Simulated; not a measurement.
Runs of the program on I. Symmetry: C2/m, No. 12, monoclinic system. Conventional cell: a = 5.077 Å, b = 7.413 Å, c = 2.880 Å, α = 90.00°, β = 124.24°, γ = 90.00°. Around I (site symmetry 2/m) lie 2 I at 2.88 Å.

| task | level | cell | cutoff (eV) | smearing | gap on the mesh (eV) | pressure (GPa) | relaxed volume (Å³/atom) |
| --- | --- | --- | --- | --- | --- | --- | --- |
| relaxation of cell and atoms | PBEsol | relaxed | - | fermi-dirac 0.05 eV | - | 0.0 | (a) |
| relaxation of cell and atoms | LDA | relaxed | - | fermi-dirac 0.05 eV | - | 0.0 | 35.53 |
| relaxation of cell and atoms | BLYP | relaxed | - | fermi-dirac 0.05 eV | none | 0.0 | 127.55 |
| relaxation of the atoms | LDA | atoms relaxed from: cell strained at random at fixed volume | - | gaussian 0.05 eV | - | -1.6 | - |
| single point | LDA | as given | 225 | gaussian 0.1 eV | none | -1.3 | - |

Alike in all rows: potentials or basis all-electron LAPW, scalar-relativistic; no spin polarisation; k mesh 7 × 7 × 11; basis error allowed 0.001 eV/atom.

Q: Estimate the missing entries.

A: (a) 38.12.

Caveats: the volume moved by over 15 % (some runs); an odd number of electrons without spin polarisation forces a metal (some runs); a magnetic or distorted state may lie lower (some runs).

A k mesh can miss the band edges, and the runs leave out spin-orbit coupling on I.

A gap of «none» marks a metal or a gap under the smearing width.

Not every run made on this cell is shown here.

Wall time of the runs: LDA single point, 15 s; LDA relaxation, 27 s; LDA cell relaxation, 2.1 min; PBEsol cell relaxation, 3.2 min; BLYP cell relaxation, 7.1 min. They ran on one thread of Arm Neoverse V2 or Intel Xeon at 2.7 GHz. Each time covers all that its run computed. The hosts were shared, so the times are rough. The program was a development build.
